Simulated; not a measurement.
ZnSe, DFT, LDA, all-electron LAPW, scalar-relativistic, run on 1 thread of Intel(R) Xeon(R) Platinum 8488C (Sapphire Rapids) on a shared host.

The geometry is COD entry 9008857, unchecked; take it as a test cell. The listed cell was then made from it by scaling, straining or moving an atom.

Command: `dft run input.yaml --threads 1 --pin off --max-ram 3072MiB --backend cpu --events-out ev --progress --plain --runs-dir out`

```yaml
crystal:
  lattice:
    - [-0.056676, 2.805462, 2.805462]
    - [2.805462, -0.056676, 2.805462]
    - [2.805462, 2.805462, -0.056676]
  atoms:
    - { symbol: Zn, position: [0.0, 0.0, 0.0] }
    - { symbol: Se, position: [0.75, 0.75, 0.75] }
kpoints:
  mp_grid: { grid: [8, 8, 8] }
  band_path:
    path:
      - [0.0, 0.0, 0.0]
      - [0.5, 0.5, 0.5]
      - [0.2551801333, 0.5, 0.7448198667]
      - [-0.2551801333, 0.2551801333, 0.5]
      - [0.0, 0.0, 0.5]
      - [0.0, 0.0, 0.0]
      - [-0.3775900666, 0.0, 0.3775900666]
      - [0.0, 0.3775900666, 0.6224099334]
      - [0.0, 0.5, 0.5]
    npoints: 5
scf:
  occupations: { method: fermi_dirac, width: 0.03 }
hamiltonian:
  xc: lda
  pseudopotentials: { kind: all_electron, lapw: { basis_error: 0.00025 } }
output:
  forces: true
  stress: true
  eigenvalues: true
```

How large is the problem that the program sets up?

65 irreducible k-points, 749 plane waves at Γ, 27 bands.

Estimate the wall time and the peak memory.

34 s of wall time for 7 SCF iterations, with a peak of 0.48 GiB. Times on shared machines scatter by tens of per cent.
